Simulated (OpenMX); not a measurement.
# SiO2 (P6_422) in OpenMX: notebook, part 3 of 3

OpenMX 3.8.5.

### Step 8. Single point, LDA, 13.11 Å³/atom (volume scaled by 0.96)

File SiO2.dat:

```
System.CurrrentDirectory             ./
System.Name                          SiO2
DATA.PATH                            ./DFT_DATA13
level.of.stdout                      1
level.of.fileout                     0
Species.Number                       2
<Definition.of.Atomic.Species
  Si  Si7.0-s2p2d1           Si_CA13
  O   O6.0-s2p2d1            O_CA13
Definition.of.Atomic.Species>

Atoms.Number                         9
Atoms.SpeciesAndCoordinates.Unit     FRAC
<Atoms.SpeciesAndCoordinates
    1  Si    0.5000000000    0.0000000000    0.0000000000   2.000  2.000
    2  Si    0.5000000000    0.5000000000    0.6666666667   2.000  2.000
    3  Si    0.0000000000    0.5000000000    0.3333333333   2.000  2.000
    4  O     0.2086053700    0.7913946300    0.1666666667   3.000  3.000
    5  O     0.2086053700    0.4172107400    0.5000000000   3.000  3.000
    6  O     0.4172107400    0.2086053700    0.8333333333   3.000  3.000
    7  O     0.7913946300    0.2086053700    0.1666666667   3.000  3.000
    8  O     0.7913946300    0.5827892600    0.5000000000   3.000  3.000
    9  O     0.5827892600    0.7913946300    0.8333333333   3.000  3.000
Atoms.SpeciesAndCoordinates>

Atoms.UnitVectors.Unit               Ang
<Atoms.UnitVectors
     4.9921284088    0.0000000000    0.0000000000
    -2.4960642044    4.3233100210    0.0000000000
     0.0000000000    0.0000000000    5.4664609765
Atoms.UnitVectors>

scf.XcType                           LDA
scf.SpinPolarization                 off
scf.ElectronicTemperature            580.226
scf.maxIter                          100
scf.EigenvalueSolver                 band
scf.Kgrid                            7 7 5
scf.Mixing.Type                      rmm-diisk
scf.Init.Mixing.Weight               0.05
scf.Min.Mixing.Weight                0.001
scf.Max.Mixing.Weight                0.3
scf.Mixing.History                   25
scf.Mixing.StartPulay                8
scf.criterion                        1.0e-8
MD.Type                              nomd
scf.Ngrid                            54 54 64
scf.energycutoff                     400.0
```

Launch:

```bash
$ openmx SiO2.dat -nt 1 > SiO2.std
```

It took 3.5 min on 1 thread of Arm Neoverse V1, shared host; peak memory 1.3 GiB.

The run converged. Its results:

```yaml
Free_energy: -3005.8680 eV
Largest_force: 0.810 eV/Å
Band_gap_on_the_k_mesh: 6.16 eV, indirect (least direct gap 6.39 eV)
Mulliken_charges: Si +1.00; O -0.50 e
```

Caveat: Mulliken charges move with the basis; an odd mesh through Γ misses points on the zone boundary, where band edges often lie; the basis of atomic orbitals isn't converged, which shifts pressures, moduli and gaps.

### Step 9. Single point, LDA, 14.20 Å³/atom (volume scaled by 1.04)

Changes to SiO2.dat since step 8:

```diff
@@ -27,5 +27,5 @@
 <Atoms.UnitVectors
-     4.9921284088    0.0000000000    0.0000000000
-    -2.4960642044    4.3233100210    0.0000000000
-     0.0000000000    0.0000000000    5.4664609765
+     5.1271156839    0.0000000000    0.0000000000
+    -2.5635578420    4.4402124304    0.0000000000
+     0.0000000000    0.0000000000    5.6142742159
 Atoms.UnitVectors>
```

Potentials or basis: OpenMX 2013 LDA set, Si7.0-s2p2d1, O6.0-s2p2d1, fixed grid of 54 × 54 × 64 points.

Launch:

```bash
$ openmx SiO2.dat -nt 1 > SiO2.std
```

It took 3.4 min on 1 thread of Arm Neoverse V1, shared host; peak memory 1.2 GiB.

It converged, with:

```yaml
Free_energy: -3006.0178 eV
Largest_force: 0.147 eV/Å
Band_gap_on_the_k_mesh: 5.59 eV, indirect (least direct gap 5.81 eV)
Mulliken_charges: Si +1.02; O -0.51 e
```

Caveat: Mulliken charges move with the basis; an odd mesh through Γ misses points on the zone boundary, where band edges often lie; the basis of atomic orbitals isn't converged, which shifts pressures, moduli and gaps.

### Step 10. Single point, LDA, 12.84 Å³/atom (volume scaled by 0.94)

Changes to SiO2.dat since step 9:

```diff
@@ -27,5 +27,5 @@
 <Atoms.UnitVectors
-     5.1271156839    0.0000000000    0.0000000000
-    -2.5635578420    4.4402124304    0.0000000000
-     0.0000000000    0.0000000000    5.6142742159
+     4.9572172778    0.0000000000    0.0000000000
+    -2.4786086389    4.2930760946    0.0000000000
+     0.0000000000    0.0000000000    5.4282327260
 Atoms.UnitVectors>
```

Launch:

```bash
$ openmx SiO2.dat -nt 1 > SiO2.std
```

Wall time 3.6 min (1 thread of Arm Neoverse V1, shared host); peak memory 1.3 GiB.

Results (log left out):

```yaml
Free_energy: -3005.6699 eV
Largest_force: 1.011 eV/Å
Band_gap_on_the_k_mesh: 6.28 eV, indirect (least direct gap 6.52 eV)
Mulliken_charges: Si +1.00; O -0.50 e
```

Caveat: Mulliken charges move with the basis; an odd mesh through Γ misses points on the zone boundary, where band edges often lie; the basis of atomic orbitals isn't converged, which shifts pressures, moduli and gaps; forces of over 1 eV/Å show positions far from the minimum, so gaps and moduli don't describe the material at rest.

### Step 11. Single point, LDA, 14.47 Å³/atom (volume scaled by 1.06)

Changes to SiO2.dat since step 10:

```diff
@@ -27,5 +27,5 @@
 <Atoms.UnitVectors
-     4.9572172778    0.0000000000    0.0000000000
-    -2.4786086389    4.2930760946    0.0000000000
-     0.0000000000    0.0000000000    5.4282327260
+     5.1597733522    0.0000000000    0.0000000000
+    -2.5798866761    4.4684948008    0.0000000000
+     0.0000000000    0.0000000000    5.6500348884
 Atoms.UnitVectors>
```

Launch:

```bash
$ openmx SiO2.dat -nt 1 > SiO2.std
```

It took 2.9 min on 1 thread of Arm Neoverse V1, shared host; peak memory 1.2 GiB.

The run converged. Its results:

```yaml
Free_energy: -3005.9229 eV
Largest_force: 0.045 eV/Å
Band_gap_on_the_k_mesh: 5.43 eV, indirect (least direct gap 5.65 eV)
Mulliken_charges: Si +1.02; O -0.51 e
```

Caveat: Mulliken charges move with the basis; an odd mesh through Γ misses points on the zone boundary, where band edges often lie; the basis of atomic orbitals isn't converged, which shifts pressures, moduli and gaps.

### Step 12. Equation of state, LDA

Potentials or basis: OpenMX 2013 LDA set, Si7.0-s2p2d1, O6.0-s2p2d1, fixed grid of 54 × 54 × 64 points.

No new run: the results of the series are fitted here.

The run converged. Its results:

| Quantity | Value |
| --- | --- |
| Equilibrium volume | 13.82 Å³/atom |
| Bulk modulus at fixed shape and positions | 180 GPa |
| Pressure derivative of the bulk modulus | 3.9 |

Energy against volume, from the lowest point:
```csv
volume (Å³/atom),energy (meV/atom)
12.836,43.88
13.109,21.87
13.382,7.69
13.655,0.62
13.928,0.00
14.201,5.23
14.474,15.77
```

Caveat: volumes in these bases differ from converged ones by about 1 %, for some elements by several; the cell was scaled at fixed shape and fractional positions, which overstates the stiffness of a crystal with free parameters, most of all of layers and chains; the basis of atomic orbitals isn't converged, which shifts pressures, moduli and gaps.

### Step 13. The runs side by side

| task | level | potentials or basis | k mesh | max SCF cycles | grid points, held for all volumes | gap on the mesh (eV) | pressure (GPa) | largest force (eV/Å) |
| --- | --- | --- | --- | --- | --- | --- | --- | --- |
| band structure | PBE | OpenMX 2013 PBE set, Si7.0-s2p2d1, O6.0-s2p2d1, grid cutoff 400 Ry | 5 × 5 × 5 | 100 | - | 6.10 | 9.1 | 0.74 |
| band structure | LDA | OpenMX 2013 LDA set, Si7.0-s2p2d1, O6.0-s2p2d1, grid cutoff 400 Ry | 5 × 5 × 5 | 100 | - | 5.89 | 2.2 | 0.45 |
| band structure | LDA | OpenMX 2013 LDA set, Si7.0-s2p2d1, O6.0-s2p2d1, grid cutoff 400 Ry | 7 × 7 × 5 | 100 | - | 5.89 | 2.2 | 0.45 |
| equation of state | LDA | OpenMX 2013 LDA set, Si7.0-s2p2d1, O6.0-s2p2d1, fixed grid of 54 × 54 × 64 points | 7 × 7 × 5 | - | 54 × 54 × 64 | - | - | - |

Alike in all rows: no spin polarisation; cell as given; smearing fermi-dirac 0.05 eV.

Caveats: the basis of atomic orbitals isn't converged, which shifts pressures, moduli and gaps; volumes in these bases differ from converged ones by about 1 %, for some elements by several (some runs); the cell was scaled at fixed shape and fractional positions, which overstates the stiffness of a crystal with free parameters, most of all of layers and chains (some runs).

Total energies depend on the potentials used, so only differences within one code and one set of settings carry meaning.
